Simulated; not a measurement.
**Two runs on SrCd**

The cell is COD entry 2310286, as deposited and not checked against the literature; nothing was relaxed. The listed cell was then made from it by scaling, straining or moving an atom.

First run: DFT, PBE, PAW with the program's default frozen-core files, scalar-relativistic.

Command: `dft run input.yaml --threads 1 --pin off --max-ram 2048MiB --backend cpu --events-out ev --progress --plain --runs-dir out` The run took about 5.1 s on 1 thread of a shared machine.

```yaml
crystal:
  lattice:
    - [4.0426362411, 0.0, 0.0]
    - [0.0, 4.0426362411, 0.0]
    - [0.0, 0.0, 4.0426362411]
  atoms:
    - { symbol: Sr, position: [0.5, 0.5, 0.5] }
    - { symbol: Cd, position: [0.0, 0.0, 0.0] }
kpoints:
  mp_grid: { grid: [10, 10, 10] }
scf:
  occupations: { method: fermi_dirac, width: 0.08 }
hamiltonian:
  xc: pbe
  pseudopotentials: { kind: paw }
output:
  forces: true
  stress: true
  eigenvalues: true
  efg: { contact_densities: true }
```

Result: converged; pressure 0.59 GPa; no gap on the k mesh; 6 SCF iterations.

The input is then changed:

```diff
@@ -19,3 +19,5 @@
   eigenvalues: true
   efg: { contact_densities: true }
+basis:
+  ecutwfc: "14.7 Ry"
```

Task: What does the second run give?

Result: It converged; pressure 0.76 GPa; no gap on the k mesh; 8 SCF iterations.
